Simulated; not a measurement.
Wanted: the native input for a run.

```yaml
Task: single point
Functional: PBE
Potentials_or_basis: built-in PAW
Cutoff: "420 eV (not typed: the program's choice for these potentials)"
k_mesh: 8 × 8 × 8
Occupations: gaussian, width 0.021 eV
Spin: no spin polarisation
```

TiPd:

```
CELL_PARAMETERS angstrom
3.18000 0.00000 0.00000
0.00000 3.18000 0.00000
0.00000 0.00000 3.18000
ATOMIC_POSITIONS crystal
Pd 0.00000 0.00000 0.00000
Ti 0.50000 0.50000 0.50000
```

These files were run (other wordings do the same):

input.yaml

```yaml
crystal:
  lattice:
    - [3.18, 0.0, 0.0]
    - [0.0, 3.18, 0.0]
    - [0.0, 0.0, 3.18]
  atoms:
    - { symbol: Pd, position: [0.0, 0.0, 0.0] }
    - { symbol: Ti, position: [0.5, 0.5, 0.5] }
hamiltonian:
  xc: pbe
  pseudopotentials: { kind: paw }
kpoints:
  mp_grid: { grid: [8, 8, 8] }
scf:
  occupations: { method: gaussian, width: 0.021 }
output:
  forces: true
  stress: true
  eigenvalues: true
  write_density: true
  write_potential: true
  elf: true
  volumetric_format: npy
```

Potentials or basis: built-in PAW.

Launch:

```console
$ dft run input.yaml --threads 2 --pin off --max-ram 5632MiB --backend cpu --events-out ev --progress --plain --runs-dir out
```

It gave:

- Pressure: -0.4 GPa
- Band gap on the k mesh: none (metal or under the smearing width)

Wall time 0.37 s on 2 threads of AMD EPYC 9R45 96-Core Processor (Zen 5), with other jobs on the host, peak memory 0.37 GiB.
